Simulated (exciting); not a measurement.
# LuAs (Fm-3m) in exciting: real-space fields with AM05

Aim: the real-space fields of LuAs with AM05.

All numbers are computed with exciting sodium; they aren't measurements. Logs are shortened: lines on timing, memory, paths and dates and some standing lists are left out, and cuts for length are marked.

## 1. The crystal as given

The structure is cubic, space group Fm-3m (No. 225). The conventional cell has a = 5.676 Å, b = 5.676 Å, c = 5.676 Å, α = 90.00°, β = 90.00°, γ = 90.00°. Around Lu (site symmetry m-3m) lie 6 As at 2.84 Å. As (site symmetry m-3m) is surrounded by 6 Lu at 2.84 Å.

The cell is a database's computed one.

## 2. Real-space fields, AM05

run_exciting.py

```python
import subprocess
import xml.etree.ElementTree as ET
from ase.io import read
from ase.units import Bohr

atoms = read("POSCAR")
rmt = {'Lu': 2.3, 'As': 2.0}  # bohr
tasks = """
<groundstate do="fromscratch" ngridk="8 8 8" rgkmax="8" gmaxvr="14" lmaxapw="10" lmaxmat="10" lmaxvr="8" stype="Gaussian" swidth="0.00183747" nempty="10" ValenceRelativity="iora*" epsengy="1e-05" epspot="1e-05" maxscl="60" outputlevel="normal" fracinr="0.05">
  <libxc exchange="XC_GGA_X_AM05" correlation="XC_GGA_C_AM05"/>
</groundstate>
<properties>
  <chargedensityplot>
    <plot3d>
      <box grid="21 21 21">
        <origin coord="0 0 0"/>
        <point coord="1 0 0"/>
        <point coord="0 1 0"/>
        <point coord="0 0 1"/>
      </box>
    </plot3d>
  </chargedensityplot>
  <elfplot>
    <plot3d>
      <box grid="21 21 21">
        <origin coord="0 0 0"/>
        <point coord="1 0 0"/>
        <point coord="0 1 0"/>
        <point coord="0 0 1"/>
      </box>
    </plot3d>
  </elfplot>
  <exccplot>
    <plot3d>
      <box grid="21 21 21">
        <origin coord="0 0 0"/>
        <point coord="1 0 0"/>
        <point coord="0 1 0"/>
        <point coord="0 0 1"/>
      </box>
    </plot3d>
  </exccplot>
</properties>
"""

root = ET.Element("input")
ET.SubElement(root, "title").text = "LuAs"
structure = ET.SubElement(root, "structure", speciespath="./", tshift="false")
crystal = ET.SubElement(structure, "crystal", scale="1.0")
for vector in atoms.cell / Bohr:
    ET.SubElement(crystal, "basevect").text = " ".join(f"{x:.12f}" for x in vector)
symbols = atoms.get_chemical_symbols()
for element in dict.fromkeys(symbols):
    species = ET.SubElement(structure, "species", speciesfile=element + ".xml", rmt=str(rmt[element]))
    for symbol, position in zip(symbols, atoms.get_scaled_positions(wrap=False)):
        if symbol == element:
            ET.SubElement(species, "atom", coord=" ".join(f"{x:.12f}" for x in position))
root.extend(ET.fromstring("<tasks>" + tasks + "</tasks>"))
ET.indent(root)
ET.ElementTree(root).write("input.xml")
subprocess.run(["exciting_smp"], check=True)
```

POSCAR

```
LuAs
1.0
    0.0000000000      2.8381907470      2.8381907470
    2.8381907470      0.0000000000      2.8381907470
    2.8381907470      2.8381907470      0.0000000000
Lu As
1 1
Direct
    0.5000000000      0.5000000000      0.5000000000
    0.0000000000      0.0000000000      0.0000000000
```

Potentials or basis: all-electron LAPW+lo, shipped species files, valence relativity iora*.

Launch:

```bash
$ OMP_NUM_THREADS=1 python run_exciting.py
```

Log:

```text
================================================================================
EXCITING SODIUM started
[... 10 lines left out ...]

 Lattice vectors (cartesian) :
      0.0000000000      5.3634032047      5.3634032047
      5.3634032047      0.0000000000      5.3634032047
      5.3634032047      5.3634032047      0.0000000000

 Reciprocal lattice vectors (cartesian) :
     -0.5857461268      0.5857461268      0.5857461268
      0.5857461268     -0.5857461268      0.5857461268
      0.5857461268      0.5857461268     -0.5857461268

 Unit cell volume                           :     308.5683208107
 Brillouin zone volume                      :       0.8038745286

 Species :    1 (Lu)
     parameters loaded from                 :    Lu.xml
     name                                   :    lutetium
     nuclear charge                         :     -71.00000000
     electronic charge                      :      71.00000000
     atomic mass                            :  318945.32950000
     muffin-tin radius                      :       2.30000000
     # of radial points in muffin-tin       :     450

     atomic positions (lattice) :
       1 :   0.50000000  0.50000000  0.50000000

 Species :    2 (As)
     parameters loaded from                 :    As.xml
     name                                   :    arsenic
     nuclear charge                         :     -33.00000000
     electronic charge                      :      33.00000000
     atomic mass                            :  136573.72190000
     muffin-tin radius                      :       2.00000000
     # of radial points in muffin-tin       :     350

     atomic positions (lattice) :
       1 :   0.00000000  0.00000000  0.00000000

 Total number of atoms per unit cell        :       2

 Spin treatment                             :    spin-unpolarised

 Number of Bravais lattice symmetries       :      48
 Number of crystal symmetries               :      48

 k-point grid                               :       8    8    8
 Total number of k-points                   :      29
 k-point set is reduced with crystal symmetries

 R^MT_min * |G+k|_max (rgkmax)              :       8.00000000
 Species with R^MT_min                      :       2 (As)
 Maximum |G+k| for APW functions            :       4.00000000
 Maximum |G| for potential and density      :      14.00000000

 G-vector grid sizes                        :      36    36    36
 Total number of G-vectors                  :   14331

 Maximum angular momentum used for
     APW functions                          :      10
     computing H and O matrix elements      :      10
     potential and density                  :       8
     inner part of muffin-tin               :       2

 Total nuclear charge                       :    -104.00000000
 Total electronic charge                    :     104.00000000
 Total core charge                          :      64.00000000
 Total valence charge                       :      40.00000000

 Number of empty states                     :      10
 Total number of valence states             :      31

 Maximum Hamiltonian size                   :     377
 Maximum number of plane-waves              :     343
 Total number of local-orbitals             :      34

 Exchange-correlation type                  :     100
     libxc; exchange: Armiento & Mattsson 05; correlation: Armiento & Mattsson 05 (see libxc for references)

 Smearing scheme                            :    Gaussian
 Smearing width                             :       0.00183747

 Using multisecant Broyden potential mixing
[... 6 lines left out ...]
* Groundstate module started                                                   *
********************************************************************************
 Output level for this task is set to normal

++++++++++++++++++++++++++++++++++++++++++++++++++++++++++++++++++++++++++++++++
[... 5 lines left out ...]
+ SCF iteration number :    1                                                  +
++++++++++++++++++++++++++++++++++++++++++++++++++++++++++++++++++++++++++++++++
 Total energy                               :    -16818.79652873
 _______________________________________________________________
 Fermi energy                               :         0.27633703
 Kinetic energy                             :     18557.46418158
 Coulomb energy                             :    -35001.75010370
 Exchange energy                            :      -364.90926693
 Correlation energy                         :        -9.60133968

 DOS at Fermi energy (states/Ha/cell)       :         0.08615941

 Electron charges :
     core                                   :        64.00000000
     core leakage                           :         0.00168915
     valence                                :        40.00000000
     interstitial                           :         5.29927879
     charge in muffin-tin spheres :
                  atom     1    Lu          :        68.08653757
                  atom     2    As          :        30.61418364
     total charge in muffin-tins            :        98.70072121
     total charge                           :       104.00000000

++++++++++++++++++++++++++++++++++++++++++++++++++++++++++++++++++++++++++++++++
+ SCF iteration number :    2                                                  +
++++++++++++++++++++++++++++++++++++++++++++++++++++++++++++++++++++++++++++++++
 Total energy                               :    -16830.44970290
 _______________________________________________________________
 Fermi energy                               :         0.27899988
 Kinetic energy                             :     18550.68124433
 Coulomb energy                             :    -35006.40618698
 Exchange energy                            :      -365.11945161
 Correlation energy                         :        -9.60530863

 DOS at Fermi energy (states/Ha/cell)       :        17.40828691

 Electron charges :
     core                                   :        64.00000000
     core leakage                           :         0.00169740
     valence                                :        40.00000000
     interstitial                           :         5.30945313
     charge in muffin-tin spheres :
                  atom     1    Lu          :        68.19724082
                  atom     2    As          :        30.49330606
     total charge in muffin-tins            :        98.69054687
     total charge                           :       104.00000000
[... 281 lines left out ...]
 RMS change in effective potential (target) :  0.845240E-08  ( 0.100000E-04)
 Absolute change in total energy   (target) :  0.753608E-05  ( 0.100000E-04)
 Charge distance                   (target) :  0.401300E-08  ( 0.100000E-04)

++++++++++++++++++++++++++++++++++++++++++++++++++++++++++++++++++++++++++++++++
+ SCF iteration number :   13                                                  +
++++++++++++++++++++++++++++++++++++++++++++++++++++++++++++++++++++++++++++++++
 Total energy                               :    -16830.96137971
 _______________________________________________________________
 Fermi energy                               :         0.28557386
 Kinetic energy                             :     18549.79762527
 Coulomb energy                             :    -35006.04475251
 Exchange energy                            :      -365.10870614
 Correlation energy                         :        -9.60554633

 DOS at Fermi energy (states/Ha/cell)       :        14.44058208

 Electron charges :
     core                                   :        64.00000000
     core leakage                           :         0.00167548
     valence                                :        40.00000000
     interstitial                           :         5.32174543
     charge in muffin-tin spheres :
                  atom     1    Lu          :        68.25917107
                  atom     2    As          :        30.41908350
     total charge in muffin-tins            :        98.67825457
     total charge                           :       104.00000000

 RMS change in effective potential (target) :  0.154363E-08  ( 0.100000E-04)
 Absolute change in total energy   (target) :  0.640281E-06  ( 0.100000E-04)
 Charge distance                   (target) :  0.510628E-09  ( 0.100000E-04)

++++++++++++++++++++++++++++++++++++++++++++++++++++++++++++++++++++++++++++++++
| Convergency criteria checked for the last 2 iterations                       +
| Convergence targets achieved. Performing final SCF iteration                 +
++++++++++++++++++++++++++++++++++++++++++++++++++++++++++++++++++++++++++++++++
 Total energy                               :    -16830.96137948
 _______________________________________________________________
 Fermi energy                               :         0.28557386
 Kinetic energy                             :     18549.79762538
 Coulomb energy                             :    -35006.04475240
 Exchange energy                            :      -365.10870613
 Correlation energy                         :        -9.60554633

 DOS at Fermi energy (states/Ha/cell)       :        14.44058208

 Electron charges :
     core                                   :        64.00000000
     core leakage                           :         0.00167548
     valence                                :        40.00000000
     interstitial                           :         5.32174543
     charge in muffin-tin spheres :
                  atom     1    Lu          :        68.25917107
                  atom     2    As          :        30.41908350
     total charge in muffin-tins            :        98.67825457
     total charge                           :       104.00000000

++++++++++++++++++++++++++++++++++++++++++++++++++++++++++++++++++++++++++++++++
[... 7 lines left out ...]

--------------------------------------------------------------------------------
- CAUTION! Warnings have been written in file WARNING.OUT !                    -
--------------------------------------------------------------------------------
================================================================================
| EXCITING SODIUM stopped                                                      =
================================================================================
```

Wall time 2.3 min (1 thread of Arm Neoverse V1, shared host); peak memory 0.14 GiB.

What came out:

```
Band gap on the k mesh                            : none (metal or under the smearing width)
All electrons inside the program's atomic spheres : Lu 68.26; As 30.42 (radii Lu 2.3, As 2.0 bohr)
```

Levels at points of the mesh, in eV from the Fermi level:
```tsv
k point	band 18	band 19	band 20	band 21	band 22	band 23
(0.00, 0.00, 0.00)	0.74	0.74	0.74	1.59	1.59	1.59
(0.50, 0.00, 0.00)	-4.77	-2.01	-2.01	3.78	4.26	4.26
(0.50, 0.50, 0.00)	-3.21	-0.77	-0.77	-0.46	2.92	3.68
```

## 3. For comparison

An earlier run on the cell as given: functional PBEsol; potentials or basis all-electron LAPW+lo, shipped species files, valence relativity iora*; rgkmax 9; k mesh 8 × 8 × 8; occupations fermi-dirac, width 0.05 eV; no spin polarisation.

- Band gap on the k mesh: none (metal or under the smearing width)
- All electrons inside the program's atomic spheres: Lu 68.26; As 30.42 (radii Lu 2.3, As 2.0 bohr)
